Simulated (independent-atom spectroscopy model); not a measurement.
**CuRh₂Se₄: neutron scattering length density**

Material: CuRh₂Se₄, density 7.106 g/cm³ (from a DFT-relaxed cell). Calculated from tabulated bound coherent scattering lengths (real part) and cross sections, with absorption scaled as 1/v; nuclear scattering only. The compound holds a resonant absorber, so the scattering length and the 1/v rule are uncertain.

Input settings:

```yaml
task: "neutron"
elements: ["Cu", "Rh", "Se"]
counts: [1, 2, 4]
density: 7.106   # g/cm^3
wavelength: 10.0   # A
hydrogen: "none present"
```

Wavelength 10 Å.

- Scattering length density: 3.76 × 10⁻⁶ Å⁻²
- Absorption coefficient: 13.8 cm⁻¹
- Incoherent coefficient: 0.0178 cm⁻¹
- N × coherent cross section (no crystal structure): 0.352 cm⁻¹
- 1/e length, absorption and incoherent: 0.722 mm
- X-ray scattering length density at Cu Kα (rₑNΣf₁, Henke): 51.5 × 10⁻⁶ Å⁻²
